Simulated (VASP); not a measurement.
Runs of VASP 6.6.1 on InTe. The structure is cubic, space group Fm-3m (No. 225). Conventional cell: a = 5.770 Å, b = 5.770 Å, c = 5.770 Å, α = 90.00°, β = 90.00°, γ = 90.00°. In (site symmetry m-3m) is surrounded by 6 Te at 2.88 Å. Te (site symmetry m-3m) is surrounded by 6 In at 2.88 Å. 

```csv
task,cell,gap on the mesh (eV),pressure (GPa)
electric field gradients,"volume scaled by 0.9405, crystal datasets",none,(a)
electric field gradients,as given,none,19.4
single point,as given,none,19.4
electric field gradients,"volume scaled by 1.06, PAW files",none,13.0
```

Alike in all rows: level PBE; potentials or basis VASP PAW PBE potentials, release 64 (In_d, Te); no spin polarisation; k mesh 12 × 12 × 12; cutoff (eV) 520; smearing fermi-dirac 0.03 eV.

Fill in the values left out.

(a) 28.0.

Caveats: so large a pressure means that the cell lies far from this level's equilibrium, or that cutoff or potentials fall short (some runs).

A k mesh can miss the band edges, and the runs leave out spin-orbit coupling on In, Te.

A gap of «none» marks a metal or a gap under the smearing width.

Time and hardware: 4 timed runs behind this (inputs of 2 atoms) took 23 to 35 s of wall time each, on one MPI rank of Intel Xeon 6975P-C (Granite Rapids). Among them: PBE single point, 35 s. Launch command: `mpirun -np 1 vasp_std > vasp.out`. The hosts were shared with other jobs.
